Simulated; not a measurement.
The calculation used DFT PBE, scalar-relativistic, plane waves, PAW. All cells share a 420 eV cutoff and Γ-centred k meshes spaced about 0.3 Å⁻¹ or finer (0.25 for metals, 2π included). No spin polarisation in the final relaxations.

Temperature and zero-point effects are left out. All come from trial cells, and lower structures may exist.

**Question.** Order these relaxed structures of NbH₂ by energy, lowest first, with the energy over the lowest of them.
1. Space group Fm-3m (No. 225), cubic, a = 4.560 Å. Around Nb lie 8 H at 1.97 Å; H is surrounded by 4 Nb at 1.97 Å and 6 H at 2.28 Å.
2. Space group P6_3/mmc (No. 194), hexagonal, a = 3.252 Å, c = 4.950 Å. Nb is surrounded by 3 H at 1.88 Å, 6 H at 2.25 Å and 2 H at 2.48 Å; H on a site of symmetry -3m has 6 H at 2.25 Å, 6 Nb at 2.25 Å and 2 H at 2.48 Å; H on a site of symmetry -6m2 is surrounded by 3 Nb at 1.88 Å, 6 H at 2.25 Å and 2 Nb at 2.48 Å.
3. Space group P4_2/mnm (No. 136), tetragonal, a = 4.067 Å, c = 3.193 Å. Nb has 6 H at 1.88 Å; H has 3 Nb at 1.88 Å and 1 H at 1.99 Å.

**Answer.** 1 (0 meV/atom), 2 (209 meV/atom), 3 (251 meV/atom). Forms: 1 fluorite type, Fm-3m; 2 P6_3/mmc; 3 rutile type, P4_2/mnm. Counting H atoms around Nb (those within 1.25 times the shortest such distance or 1.15 times the sum of covalent radii, 1.27 where that leaves under three; a plus sign parts nearer from farther groups): cell 1 has Nb 8; cell 2 has Nb 3+6; cell 3 has Nb 6.

With hydrogen, zero-point motion can shift such differences by 10 meV/atom or more. With atoms moved at random, Fm-3m came back. Without a clear test, and held by symmetry: P6_3/mmc and P4_2/mnm. The Fm-3m cell has the structure into which a cell as deposited in COD relaxes. Some types were kept out of the candidates beforehand, so the set may lack a known form.

Timing: 8 of the runs behind this (PBE cell relaxation; inputs of 3 to 6 atoms) needed 3.4 to 22 s of wall time each (median 6.6 s), on one thread of AMD EPYC 7R43 (Zen 3). Launch command: `dft run input.yaml --threads 1 --pin off --max-ram 2560MiB --backend cpu --events-out ev --progress --plain --runs-dir out`. The hosts were shared with other jobs. The program was a development build.
